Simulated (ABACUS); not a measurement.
MoPt2 under changes of volume

One of the cells (14.476 Å³/atom); the others are scaled copies at fixed shape and fractional positions:

```xyz
3
Lattice="-1.3648 1.9444 4.0914 1.3648 -1.9444 4.0914 1.3648 1.9444 -4.0914" Properties=species:S:1:pos:R:3 pbc="T T T"
Pt    0.0000    0.0000    2.8885
Pt    0.0000    0.0000    5.2942
Mo    0.0000    0.0000    0.0000
```

* Program: ABACUS 3.10.1
* Functional: PBEsol
* Potentials or basis: PseudoDojo NC SR 0.4.1 PBEsol standard
* Cutoff: 1143 eV
* Density cutoff: 4572 eV
* Basis: plane waves
* k mesh: 12 × 12 × 12
* Occupations: fermi-dirac, width 0.05 eV
* Spin: no spin polarisation

| volume (Å³/atom) | energy over the lowest point (meV/atom) | pressure (GPa) | largest force (eV/Å) |
| --- | --- | --- | --- |
| 13.885 | 140.37 | 35.7 | 6.269 |
| 14.180 | ? | ? | ? |
| 14.476 | 41.67 | 18.4 | 5.342 |
| 14.771 | 14.50 | 11.1 | 4.929 |
| 15.067 | 0.00 | 4.7 | 4.544 |

Problem. What does the run at 14.180 Å³/atom give?

Solution. Energy over the lowest point 83.06 meV/atom; pressure 26.6 GPa; largest force 5.784 eV/Å.

Worked out: A Birch-Murnaghan fit of order 2 (a polynomial in V^(-2/3)) to the other rows has its minimum at 15.29 Å³/atom, just outside them, with B0 = V·E''(V) = 305 GPa at fixed shape and positions, which overstates the stiffness. It gives 83.28 meV/atom at 14.180 Å³/atom, against the run's 83.06, and -dE/dV = 26.6 GPa, against 26.6.

Energies are extrapolated to zero smearing.

Caveats: forces of over 1 eV/Å show positions far from the minimum, so gaps and moduli don't describe the material at rest.

Timing: 5 timed runs behind this (PBEsol equation of state; inputs of 3 atoms) took 5.9 to 6.7 min of wall time each (median 6 min), on 4 MPI ranks of Intel Xeon Platinum 8259CL (Skylake/Cascade Lake). Launch command: `OMP_NUM_THREADS=1 mpirun -np 4 abacus > log`. The hosts were shared with other jobs.
